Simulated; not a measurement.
Run this with the Python package of the program (0.2.0) and show what comes out.

`run_robust.py`:
```python
# -*- coding: utf-8 -*-
"""Stop the SCF of MnCdO3 from a callback once the residual is small."""

import dft as az
from ase import Atoms


def main():
    atoms = Atoms(
        ["Mn", "Cd", "O", "O", "O"],
        scaled_positions=[
            (0.5, 0.5, 0.5),
            (0.0, 0.0, 0.0),
            (0.5, 0.5, 0.0),
            (0.5, 0.0, 0.5),
            (0.0, 0.5, 0.5),
        ],
        cell=[
            (3.812762, 0.0, 0.0),
            (0.0, 3.812762, 0.0),
            (0.0, 0.0, 3.812762),
        ],
        pbc=True,
    )
    atoms.set_initial_magnetic_moments([5.2, 0.0, 0.0, 0.0, 0.0])
    structure = az.Crystal.from_ase(atoms)

    calc = (
        structure.calculation()
        .spin("collinear")
        .kpoints(6)
        .occupations(az.OccupationsMethod.METHFESSEL_PAXTON, width=0.05)
        .basis(470)
        .functional("pbesol")
    )

    token = az.CancelToken()


    def watch(event):
        if event["event"] == "scf_iter":
            row = event["data"]
            print(f"iteration {row['iter']:2d}  Harris-Foulkes {row['harris_foulkes_ev']:.5f} eV  residual {row['dr2_ev']:.2e} eV")
            if row["dr2_ev"] < 1e-2:
                token.cancel()


    try:
        calc.session().plan().execute(on_event=watch, cancel=token)
        print("finished before the stop was seen")
    except az.CancelledError:
        print("stopped by the token")


if __name__ == "__main__":
    main()
```

`python run_robust.py` gives:
```text
DeckWarning: where an SCF of this run starts from atoms to list the orders of its open shells, Mn (site 0, from 0) starts with 5.00 μB on its 3d shell, in the place of the 5.20 μB that the deck gives it: its open shells can hold no more by Hund's first rule. To start from spheres of the given moment, type scf.initial_density.shell_occupations: []
iteration  1  Harris-Foulkes -13734.96489 eV  residual 2.66e+00 eV
iteration  2  Harris-Foulkes -13734.22774 eV  residual 1.03e+00 eV
iteration  3  Harris-Foulkes -13733.84275 eV  residual 2.74e-01 eV
iteration  4  Harris-Foulkes -13733.84201 eV  residual 3.09e-02 eV
iteration  5  Harris-Foulkes -13733.83462 eV  residual 8.83e-03 eV
stopped by the token
```
(Warnings from the package without file and line.)

Total energies depend on the potentials; only differences at equal settings carry meaning. A total without «per atom» is that of the cell as typed. Other magnetic orders than the one started from may lie lower. With one magnetic atom the cell can hold only ferromagnetic order. Without a Hubbard U or exact exchange, semilocal functionals often make such 3d compounds metallic or too weakly gapped. The structure comes from a database of computed cells and needn't be a stable or known phase. Hardware and time: 2 s on 1 thread of Intel(R) Xeon(R) 6975P-C (Granite Rapids), on a shared host, peak memory 0.47 GiB.

(A comment or docstring line of the script was reworded after the run, the code is as it ran; lines on the test bed's own set-up are left out of the output.)
